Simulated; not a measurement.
## CuO: all-electron results

```xyz
4
Lattice="2.3418 -1.7113 0.0000 2.3418 1.7113 0.0000 -0.8500 0.0000 5.0579" Properties=species:S:1:pos:R:3 pbc="T T T"
Cu    1.1709    0.8557    0.0000
Cu    0.7459   -0.8557    2.5289
O     2.1293   -0.2793    1.2645
O     1.7043    0.2793    3.7934
```

Atom numbers follow the list: Cu1, Cu2, O3, O4.

The cell comes from COD entry 9014580, which wasn't checked; take it as a given geometry.

Levels of theory: DFT, PBE, all-electron LAPW, scalar-relativistic; DFT, PBE, PAW with the program's default frozen-core files, scalar-relativistic.

For LAPW: a Γ-centred 15×15×8 k mesh, Fermi–Dirac smearing of 0.05 eV, basis error target 1 meV/atom, no spin polarisation. PAW takes a cutoff of 420 eV at this cell. The runs share mesh, smearing and spin set-up. Values come from LAPW unless marked.

```yaml
Pressure_at_this_cell: 57.1 kbar
Band_gap: "none: bands cross the Fermi level, a metal"
Stress_xx_yy_zz_compression_positive: 5.45, 6.90, 4.78 GPa
Largest_force: 0.263 eV/Å on O3
Density_of_states_at_the_Fermi_level_0.2_eV_bin: 2.23 states/eV per cell
Löwdin_charges_with_0.22_e_of_the_cell_spilling_out_of_the_atomic_basis_so_their_sizes_and_signs_hang_on_that_basis: Cu1 1.02, O3 -0.91 e
Bader_charges_from_the_PAW_run: Cu1 +1.00, O3 -1.00 e
Volume_per_atom: 10.13 Å³
```

Of two timed runs behind this (inputs of 4 atoms), the shorter took 62 s of wall time and the longer 4.8 min, on one thread (processor not recorded). The program was a development build.
